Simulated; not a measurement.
Settings compared: CsBrF$_{6}$

Launch command:

```bash
dft run input.yaml --threads 1 --pin off --max-ram 2560MiB --backend cpu --events-out ev --progress --plain --runs-dir out
```

input.yaml:

```yaml
crystal:
  lattice:
    - [5.193023, 0.0, 0.0]
    - [-0.587953, 5.159632, 0.0]
    - [-0.587953, -0.65876, 5.117408]
  atoms:
    - { symbol: F, position: [0.0778, 0.8089, 0.7042] }
    - { symbol: F, position: [0.7042, 0.0778, 0.8089] }
    - { symbol: F, position: [0.8089, 0.7042, 0.0778] }
    - { symbol: F, position: [0.9222, 0.1911, 0.2958] }
    - { symbol: F, position: [0.2958, 0.9222, 0.1911] }
    - { symbol: F, position: [0.1911, 0.2958, 0.9222] }
    - { symbol: Cs, position: [0.5, 0.5, 0.5] }
    - { symbol: Br, position: [0.0, 0.0, 0.0] }
  symmetry: { tolerance: 0.0003 }
kpoints:
  mp_grid: { grid: [4, 4, 4], shift: [0, 0, 0] }
magnetization:
  spin_polarized: false
scf:
  occupations: { method: fermi_dirac }
hamiltonian:
  pseudopotentials: { kind: paw }
  xc: pbe
basis:
  ecutwfc: 420
output:
  forces: true
  stress: true
  eigenvalues: true
relax:
  max_steps: 40
  cell: {}
```

Origin of the cell: a database entry, scaled a little.

The smearing width isn't typed, so it takes its default of 0.1 eV.

Output of this run (shortened):

```
SCF iter   1: F=—  HF=-13299.480061 eV  Δρ=3.18e-3  dr2=9.32e-3  defer=5
SCF iter   2: F=—  HF=-13299.480623 eV  Δρ=1.47e-3  dr2=1.84e-3  defer=10
SCF iter   3: F=—  HF=-13299.480855 eV  Δρ=6.60e-4  dr2=6.00e-4  defer=11
SCF iter   4: F=—  HF=-13299.480968 eV  Δρ=1.47e-4  dr2=3.71e-5  defer=11
SCF iter   5: F=—  HF=-13299.480949 eV  Δρ=3.29e-5  dr2=1.55e-6  defer=11
SCF iter   6: F=-13299.480950 eV  HF=-13299.480950 eV  Δρ=9.40e-6  dr2=8.91e-8
relax step   1: F+E_penalty+E_count = -13299.480950 eV  Δ(F+E_penalty+E_count) = +0.000e0 eV  max|allowed force component| = 1.065e0 eV/Å  Δτ_max = 0.0000 Å  P = +7.516 GPa  Ω = 137.116 Å³  ( […]
relax step   2: F+E_penalty+E_count = -13299.621022 eV  Δ(F+E_penalty+E_count) = -1.401e-1 eV  max|allowed force component| = 4.910e-1 eV/Å  Δτ_max = 0.0523 Å  P = +0.731 GPa  Ω = 156.645 Å³ […]
relax step   3: F+E_penalty+E_count = -13299.711574 eV  Δ(F+E_penalty+E_count) = -9.055e-2 eV  max|allowed force component| = 1.769e-1 eV/Å  Δτ_max = 0.0396 Å  P = +0.583 GPa  Ω = 150.439 Å³ […]
relax step   4: F+E_penalty+E_count = -13299.722129 eV  Δ(F+E_penalty+E_count) = -1.056e-2 eV  max|allowed force component| = 1.770e-2 eV/Å  Δτ_max = 0.0139 Å  P = +0.075 GPa  Ω = 149.419 Å³ […]
relax step   5: F+E_penalty+E_count = -13299.722359 eV  Δ(F+E_penalty+E_count) = -2.298e-4 eV  max|allowed force component| = 8.714e-3 eV/Å  Δτ_max = 0.0075 Å  P = +0.030 GPa  Ω = 149.442 Å³ […]
[… 9 lines left out …]
relax step  15: F+E_penalty+E_count = -13299.821320 eV  Δ(F+E_penalty+E_count) = +5.244e-3 eV  max|allowed force component| = 2.457e-2 eV/Å  Δτ_max = 0.0499 Å  P = -0.078 GPa  Ω = 162.143 Å³ […]
relax step  16: F+E_penalty+E_count = -13299.819803 eV  Δ(F+E_penalty+E_count) = +1.516e-3 eV  max|allowed force component| = 4.686e-3 eV/Å  Δτ_max = 0.0118 Å  P = +0.012 GPa  Ω = 162.644 Å³ […]
relax step  17: F+E_penalty+E_count = -13299.819595 eV  Δ(F+E_penalty+E_count) = +2.089e-4 eV  max|allowed force component| = 4.677e-3 eV/Å  Δτ_max = 0.0175 Å  P = -0.029 GPa  Ω = 162.733 Å³ […]
relax step  18: F+E_penalty+E_count = -13299.819510 eV  Δ(F+E_penalty+E_count) = +8.500e-5 eV  max|allowed force component| = 7.330e-3 eV/Å  Δτ_max = 0.0120 Å  P = -0.038 GPa  Ω = 162.768 Å³ […]
relax step  19: F+E_penalty+E_count = -13299.827985 eV  Δ(F+E_penalty+E_count) = -8.476e-3 eV  max|allowed force component| = 7.126e-3 eV/Å  Δτ_max = 0.0000 Å  P = -0.010 GPa  Ω = 162.768 Å³  stress off target by 2.74e-2 GPa […]
SCF 19 converged in 6 iterations: F = -13299.827985 eV  dr2 = 5.86e-12
basis re-selected at this cell: Δ(F+E_penalty+E_count) = -8.476e-3 eV, ΔP = +0.028 GPa vs the last step (what re-selecting the basis moved, of the pressure what is left beyond the Pulay corre […]
SCF converged after 6 iterations
Free energy (F): -13299.827985 eV
Harris-Foulkes:  -13299.827985 eV  (|F-HF|=0.00e0)
Internal energy: -13299.827985 eV  (E = F + TS)
E sigma→0 (E₀):  -13299.827985 eV
Entropy (-TS):   -0.000000 eV (-0.000 meV/atom)
Fermi energy:    1.731203 eV
--- Per-component energies (eV) ---
  E_band       = -455.619556
  E_kinetic    = 1496.413967
  E_local      = -5111.150787  (includes V_loc(G=0)·N_el)
  E_nonlocal   = 541.016555
  E_hartree    = 1939.346587
  E_xc         = -908.849692
  E_vxc        = -833.494170  (∫ρ·V_xc dr)
  E_paw        = -8516.012578  (= ΣΔE_a)
  E_vpaw       = -427.110498  (= ΣTr[D̂ρ^β])
  E_aug_tail   = 0.012172  (compensation charges beyond the density's cutoff)
  E_ewald      = -2740.604208
  E_smearing   = -0.000000  (= −TS)
  Σ components = -13299.827985   (vs F -13299.827985, Δ=0.00e0)
--- Forces (eV/Å), atoms counted from 1 ---
  atom   1  F     -0.005103     0.004397     0.006596
  atom   2  F      0.006520    -0.004393     0.005203
  atom   3  F      0.004946     0.007126    -0.003692
  atom   4  F      0.005103    -0.004397    -0.006596
  atom   5  F     -0.006520     0.004393    -0.005203
  atom   6  F     -0.004946    -0.007126     0.003692
  atom   7  Cs     0.000000     0.000000    -0.000000
  atom   8  Br     0.000000     0.000000    -0.000000
  max |Σ_I F_I| component: 4.34e-19 eV/Å
--- Stress (GPa, compression-positive) ---
       -0.007742      -0.007634      -0.008680
       -0.007634      -0.009482      -0.009725
       -0.008680      -0.009725      -0.011986
  P = ⅓ Tr σ = -0.0097 GPa (-0.097 kbar)
--- Relaxed structure (16 steps of the walk, 16 accepted, 3 SCFs on fresh bases) ---
  F+E_penalty+E_count = -13299.827985 eV   max|allowed force component| = 7.126e-3 eV/Å   (the final SCF, on the basis selected at the relaxed cell)
  cell:  # Å, volume = 162.7678 Å³
    - [5.504684, -0.023048, -0.026206]
    - [-0.646139, 5.466679, -0.026204]
    - [-0.646139, -0.723952, 5.418594]
  atoms:
    - { symbol: F, position: [0.080114, 0.774143, 0.742004] }
    - { symbol: F, position: [0.742004, 0.080114, 0.774143] }
    - { symbol: F, position: [0.774143, 0.742004, 0.080114] }
    - { symbol: F, position: [0.919886, 0.225857, 0.257996] }
    - { symbol: F, position: [0.257996, 0.919886, 0.225857] }
    - { symbol: F, position: [0.225857, 0.257996, 0.919886] }
    - { symbol: Cs, position: [0.500000, 0.500000, 0.500000] }
    - { symbol: Br, position: [4.578e-19, 4.502e-19, 0.0] }
```

The same input was run again with these changes:

1. `hamiltonian.xc` pbe → revpbe; `scf.n_extra_bands` default → 2; `scf.algorithm` default → density_mixing
2. `accuracy` default → medium
3. `hamiltonian.xc` pbe → lda
4. `basis.ecutwfc` 420 → "36.7 Ry"; `hamiltonian.xc` pbe → lda

```
 run        end  SCF iterations  volume (Å³/atom)  max force component (eV/Å)  moment (μB)  ΔE(σ→0) (meV/atom)
base  converged             127             20.35                       0.007            –                   0
   1  converged             166             23.10                       0.002            –                   –
   2  converged             127             20.35                       0.007            –                0.00
   3  converged              54             16.01                       0.001            –                   –
   4  converged              41             16.00                       0.000            –                   –
```

Energies are compared only where functional, datasets, charge and starting cell are the same.

Caveats of the base run: the relaxation held the start's symmetry, so the end may be a saddle point.

Run 1: forces of this functional can be a tenth off on datasets made under PBE.

Time of the base run: 88 s on 1 thread of Arm Neoverse V2, on a shared host, peak memory 0.42 GiB, from the program's own first density.
